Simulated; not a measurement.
## SeO₂: do the settings matter for the field gradients?

Cell: a structure deposited in the COD, its atoms then relaxed with PBE in this cell.

Space group Pmc2_1 (No. 26); a = 5.0710, b = 4.4832, c = 14.9672 Å.

| site | Wyckoff | site symmetry | x | y | z |
| --- | --- | --- | --- | --- | --- |
| Se1 | 2b | m.. | 0.5000 | 0.0392 | 0.0036 |
| Se3 | 2b | m.. | 0.5000 | 0.5108 | 0.2516 |
| Se5 | 2a | m.. | 0.0000 | 0.0982 | 0.6906 |
| Se7 | 2a | m.. | 0.0000 | 0.3415 | 0.4387 |
| O9 | 2b | m.. | 0.5000 | 0.5999 | 0.4853 |
| O11 | 4c | 1 | 0.2499 | 0.6182 | 0.1705 |
| O15 | 2a | m.. | 0.0000 | 0.4748 | 0.3362 |
| O17 | 2a | m.. | 0.0000 | 0.0390 | 0.0886 |
| O19 | 4c | 1 | 0.2510 | 0.0581 | 0.4202 |
| O23 | 2b | m.. | 0.5000 | 0.1532 | 0.2275 |

One atom of each set is listed.

Reference run. All values are calculated (DFT, PBE, plane waves and PAW, scalar-relativistic, 420 eV cutoff, Γ-centred 5×5×2 k-points, Fermi–Dirac smearing 0.02 eV), not measured.

(1) The input is changed as follows: `scf.n_extra_bands`: not typed → 8; `hamiltonian.xc`: pbe → pbesol. What happens to V_zz (10²¹ V/m²) and η?

Answers

(1) 

| site | V_zz reference | η reference | V_zz changed | η changed |
| --- | --- | --- | --- | --- |
| Se1 | -36.3 | 0.24 | -35.9 | 0.24 |
| Se3 | -36.5 | 0.25 | -36.1 | 0.25 |
| Se5 | -36.8 | 0.23 | -36.4 | 0.23 |
| Se7 | -36.2 | 0.25 | -35.8 | 0.25 |
| O9 | 13.47 | 0.31 | 13.21 | 0.32 |
| O11 | 14.34 | 0.96 | 14.10 | 0.95 |
| O15 | 13.56 | 0.33 | 13.28 | 0.34 |
| O17 | 13.59 | 0.25 | 13.29 | 0.26 |
| O19 | 14.20 | 0.98 | 13.97 | 0.97 |
| O23 | 13.75 | 0.31 | 13.46 | 0.31 |

The largest change of V_zz is on Se1, from -36.3 to -35.9. In per cent, |V_zz| changes by -1 on Se, -2 on O (all sites that start above 0.5). At these positions, which the reference run relaxed to, the changed run has forces up to 0.3 eV/Å, so its atoms aren't at their own equilibrium.

On the reference run: The database entry as given showed forces above 3 eV/Å or a pressure above 30 GPa, though relaxing it moves no atom far.

Timing: of two timed runs behind this (inputs of 24 atoms), the shorter took 2.3 min of wall time and the longer 8.7 min, on one thread of Arm Neoverse V2. Launch command: `dft run input.yaml --threads 1 --pin off --max-ram 3072MiB --backend cpu --events-out ev --progress --plain --runs-dir out`. The hosts were shared, so the times are rough. The program was a development build.
